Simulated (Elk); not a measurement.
Ta: equation of state with LDA

**Experimental background.**

From “Pressure effects on the electronic structure and superconductivity of (TaNb)0.67(HfZrTi)0.33 high entropy alloy”, 2019, arxiv:1910.08312, for a bulk crystal of Ta: bulk modulus 194 GPa.

Ta:

```
Ta
1.0
    -1.65128    1.65128    1.65128
     1.65128   -1.65128    1.65128
     1.65128    1.65128   -1.65128
Ta
1
Direct
  0.00000 0.00000 0.00000
```

| Item | Value |
| --- | --- |
| Program | Elk 11.2.3 (patched build) |
| Task | equation of state |
| Functional | LDA |
| Potentials or basis | APW+lo converged |
| rgkmax | 10 |
| k mesh | 11 × 11 × 11 |
| Occupations | fermi-dirac, width 0.05 eV |
| Spin | no spin polarisation |

The equilibrium volume is 17.20 Å³/atom, the bulk modulus is 227 GPa and the pressure derivative of the bulk modulus is 4.3.

Energy against volume, from the lowest point:
```tsv
volume (Å³/atom)	energy (meV/atom)
16.930	2.69
17.290	0.00
17.650	7.74
18.010	24.75
18.371	50.07
18.731	82.76
19.091	122.20
```

All runs of the series together: 85 s on 4 threads of Arm Neoverse V1, with other jobs on the host.

A measured bulk modulus of Ta is 194 GPa (quoted in “Pressure effects on the electronic structure and superconductivity of (TaNb)0.67(HfZrTi)0.33 high entropy alloy”, 2019, arxiv:1910.08312); the calculated 227 GPa misses it by +16.8 %. The fit is for a static lattice scaled at fixed shape and fixed fractional positions.

The run has no spin-orbit coupling, so splittings on Ta are missing. LDA usually gives volumes a few per cent too small.
